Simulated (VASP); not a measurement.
# GaS (P6_3/mmc) in VASP: a series of runs, part 3 of 3

VASP 6.6.1. The steps go on from the part before.

## (5) Band structure, PBE-EpsX

The input, POSCAR:

```
GaS                                     
1.0
    3.5882434149      0.0000000000      0.0000000000
   -1.7941217074      3.1075099523     -0.0000000000
    0.0000000000     -0.0000000000     15.4227830797
  Ga              S             
     4     4
Direct
     0.3333333332999970    0.6666666667000030    0.1706260018430349
     0.6666666667000030    0.3333333332999970    0.6706260018430349
     0.3333333332999970    0.6666666667000030    0.3293739981569652
     0.6666666667000030    0.3333333332999970    0.8293739981569651
     0.3333333332999970    0.6666666667000030    0.5999602088974968
     0.6666666667000030    0.3333333332999970    0.0999602088974968
     0.3333333332999970    0.6666666667000030    0.9000397911025032
     0.6666666667000030    0.3333333332999970    0.4000397911025033
```

The input, INCAR.step1:

```
PREC = Accurate
ENCUT = 520
EDIFF = 1E-8
ISMEAR = 0
SIGMA = 0.03
LREAL = False
LASPH = True
NELM = 80
ALGO = Normal
ISIF = 2
LWAVE = False
LCHARG = False
KPAR = 4
GGA = PE
LEPSILON = True
```

The input, KPOINTS.step1:

```
Automatic mesh
0
G
  9 9 2
  0 0 0
```

The input, INCAR.step2:

```
PREC = Accurate
ENCUT = 520
EDIFF = 1E-5
ISMEAR = 0
SIGMA = 0.03
LREAL = False
LASPH = True
NELM = 80
ALGO = Normal
ISIF = 2
LWAVE = True
LCHARG = False
NBANDS = 48
KPAR = 4
GGA = PE
```

The input, KPOINTS.step2:

```
Automatic mesh
0
Gamma
  6 6 1
```

The input, INCAR.step3:

```
PREC = Accurate
ENCUT = 520
EDIFF = 1E-6
ISMEAR = 0
SIGMA = 0.03
LREAL = False
LASPH = True
NELM = 80
ALGO = Normal
ISIF = 2
LWAVE = False
LCHARG = False
GGA = PE
LHFCALC = True
AEXX = 0.1529
PRECFOCK = Fast
HFRCUT = -1
NBANDS = 48
KPAR = 4
ISTART = 1
```

The input, KPOINTS.step3:

```
Automatic mesh
0
Gamma
  6 6 1
```

The input, KPOINTS_OPT:

```
explicit points
6
Reciprocal
 0.0000000000  0.0000000000  0.0000000000 1
 0.0000000000  0.0000000000  0.5000000000 1
 0.3333333333  0.3333333333  0.5000000000 1
 0.3333333333  0.3333333333  0.0000000000 1
 0.5000000000  0.0000000000  0.5000000000 1
 0.5000000000  0.0000000000  0.0000000000 1
```

Potentials or basis: VASP PAW PBE potentials, release 64 (Ga_d, S).

On the command line:

```
> cat potpaw_PBE.64/Ga_d/POTCAR potpaw_PBE.64/S/POTCAR > POTCAR
> cp INCAR.step1 INCAR
> cp KPOINTS.step1 KPOINTS
> mpirun -np 4 vasp_std > vasp.out
> cp INCAR.step2 INCAR
> cp KPOINTS.step2 KPOINTS
> mpirun -np 4 vasp_std > vasp.out
> cp INCAR.step3 INCAR
> cp KPOINTS.step3 KPOINTS
> mpirun -np 4 vasp_std > vasp.out
```

OUTCAR:

```text
PREC = Accurate
   ENCUT = 520
   EDIFF = 1E-6
   ISMEAR = 0
   LREAL = False
   LASPH = True
   NELM = 80
   ISIF = 2
   GGA = PE
   LHFCALC = True
   AEXX = 0.1529
   PRECFOCK = Fast
   ISTART = 1

 ion  position               nearest neighbor table
[... 568 lines left out ...]
  -------------------------------------------------------------------------------------
  Total        0.7557081      0.7557081      1.0492978      0.0000000     -0.0000000     -0.0000000
  in kB        7.0405645      7.0405645      9.7757969      0.0000000     -0.0000000     -0.0000000
  external PRESSURE =       7.9523086 kB  Pullay stress =       0.0000000 kB

 VOLUME and BASIS-vectors are now :
 -----------------------------------------------------------------------------
  energy-cutoff  :      520.00
  volume of cell :      171.97
      direct lattice vectors                 reciprocal lattice vectors
     3.588243415  0.000000000  0.000000000     0.278687894  0.160900531  0.000000000
    -1.794121707  3.107509952  0.000000000     0.000000000  0.321801061  0.000000000
     0.000000000  0.000000000 15.422783080     0.000000000  0.000000000  0.064839141

 POSITION                                       TOTAL-FORCE (eV/Angst)
 -----------------------------------------------------------------------------------
     -0.00000      2.07167      2.63153        -0.000000      0.000000     -0.152235
      1.79412      1.03584     10.34292         0.000000      0.000000     -0.152235
     -0.00000      2.07167      5.07986        -0.000000      0.000000      0.152235
      1.79412      1.03584     12.79126         0.000000     -0.000000      0.152235
     -0.00000      2.07167      9.25306        -0.000000     -0.000000      0.220219
      1.79412      1.03584      1.54166         0.000000      0.000000      0.220219
     -0.00000      2.07167     13.88112         0.000000     -0.000000     -0.220219
      1.79412      1.03584      6.16973        -0.000000      0.000000     -0.220219
 -----------------------------------------------------------------------------------
    total drift:                               -0.000005      0.000002      0.000000

  FREE ENERGIE OF THE ION-ELECTRON SYSTEM (eV)
  ---------------------------------------------------
  free  energy   TOTEN  =       -39.3705810655 eV

  energy  without entropy=      -39.3705810655  energy(sigma->0) =      -39.37058107
```

OUTCAR.step2:

```text
PREC = Accurate
   ENCUT = 520
   EDIFF = 1E-5
   ISMEAR = 0
   LREAL = False
[... 586 lines left out ...]
     -0.00000      2.07167      9.25306         0.000000     -0.000000      0.028147
      1.79412      1.03584      1.54166         0.000000      0.000000      0.028147
     -0.00000      2.07167     13.88112         0.000000     -0.000000     -0.028147
      1.79412      1.03584      6.16973         0.000000      0.000000     -0.028147
 -----------------------------------------------------------------------------------
    total drift:                               -0.000000      0.000000      0.000000

  FREE ENERGIE OF THE ION-ELECTRON SYSTEM (eV)
  ---------------------------------------------------
  free  energy   TOTEN  =       -33.1817654738 eV

  energy  without entropy=      -33.1817654738  energy(sigma->0) =      -33.18176547
```

Wall time 41 min (4 MPI ranks of Intel Xeon Platinum 8375C at 2.90GHz (Ice Lake), shared host); peak memory 0.95 GiB.

What came out:

| Item | Value |
| --- | --- |
| Free energy | -39.3706 eV |
| Pressure | 0.8 GPa |
| Largest force | 0.220 eV/Å |
| Band gap on the k mesh | 2.43 eV, indirect (least direct gap 2.70 eV) |
| Band gap along the path | 2.43 eV, indirect (least direct gap 2.70 eV) |

Forces in eV/Å, atoms in the order of the input:
```
Ga   0.000  0.000 -0.152
Ga   0.000  0.000 -0.152
Ga   0.000  0.000  0.152
Ga   0.000  0.000  0.152
S    0.000  0.000  0.220
S    0.000  0.000  0.220
S    0.000  0.000 -0.220
S    0.000  0.000 -0.220
```

Stress tensor (GPa, compression positive):
```
0.70 0.00 0.00
0.00 0.70 0.00
0.00 0.00 0.98
```

Levels at points of the mesh, in eV from the valence-band top:
```tsv
k point	band 36	band 37	band 38	band 39	band 40	band 41
(0.00, 0.00, 0.00)	-1.47	-1.47	0.00	2.70	3.41	3.88
(0.50, 0.00, 0.00)	-2.53	-2.31	-1.73	2.43	2.71	2.96
```

Caveat: the PAW data sets were made with another functional, which shifts forces and pressure a little.

## (6) Summary

| level | screening parameter | exchange at q = 0 | share of exact exchange | gap on the mesh (eV) | pressure (GPa) | largest force (eV/Å) |
| --- | --- | --- | --- | --- | --- | --- |
| PBE | - | - | - | 1.56 | 2.2 | 0.03 |
| HSE06 | 0.2 1/A | - | - | 2.28 | 0.2 | 0.33 |
| PBE0 | - | truncated | - | 2.99 | -0.1 | 0.34 |
| PBE-EpsX | - | truncated | 0.1529 | 2.43 | 0.8 | 0.22 |

Alike in all rows: task band structure; potentials or basis VASP PAW PBE potentials, release 64 (Ga_d, S); no spin polarisation; cell as given; k mesh 6 × 6 × 1; cutoff (eV) 520; smearing gaussian 0.03 eV.

On the cell as given the gap runs from 1.56 eV (PBE) to 2.99 eV (PBE0). The pressure there spans -0.1 GPa (PBE0) to 2.2 GPa (PBE); a positive pressure means that this level wants a larger cell, a negative one a smaller.

Caveats: this functional lacks dispersion, which binds the layers, so the pressure and a relaxed spacing across them are unreliable (some runs); the PAW data sets were made with another functional, which shifts forces and pressure a little (some runs).

Absolute energies hang on the potentials; compare differences alone.

## (7) Comparison with measurements

Step 2. Against the measured gap of GaS, 2.59 eV (indirect; 77 K; quoted in “Vapor-liquid-solid growth of highly-mismatched semiconductor nanowires with high-fidelity van der Waals layer stacking”, 2022, arxiv:2211.03366), the calculated 1.56 eV is off by -1.03 eV. 2 values of this kind are on record (2.53 to 2.59 eV); this one was drawn at random. Spin-orbit coupling on Ga is left out. The value is that of PBE, without temperature or zero-point motion. Semilocal functionals fall short of measured gaps as a rule.

Step 3. A measured gap of GaS is 2.53 eV (indirect; 300 K; quoted in “Vapor-liquid-solid growth of highly-mismatched semiconductor nanowires with high-fidelity van der Waals layer stacking”, 2022, arxiv:2211.03366); the calculated 2.28 eV misses it by -0.25 eV. 2 values of this kind are on record (2.53 to 2.59 eV); this one was drawn at random. Spin-orbit coupling on Ga is left out. The value is that of HSE06, without temperature or zero-point motion.

Step 4. A measured gap of GaS is 2.59 eV (indirect; 77 K; quoted in “Vapor-liquid-solid growth of highly-mismatched semiconductor nanowires with high-fidelity van der Waals layer stacking”, 2022, arxiv:2211.03366); the calculated 2.99 eV misses it by +0.40 eV. 2 values of this kind are on record (2.53 to 2.59 eV); this one was drawn at random. Spin-orbit coupling on Ga is left out. The value is that of PBE0, without temperature or zero-point motion.

Step 5. Measured gap of GaS: 2.53 eV (indirect; 300 K; quoted in “Vapor-liquid-solid growth of highly-mismatched semiconductor nanowires with high-fidelity van der Waals layer stacking”, 2022, arxiv:2211.03366). This calculation gives 2.43 eV (-0.10 eV). 2 values of this kind are on record (2.53 to 2.59 eV); this one was drawn at random. Spin-orbit coupling on Ga is left out. The value is that of PBE-EpsX, without temperature or zero-point motion.
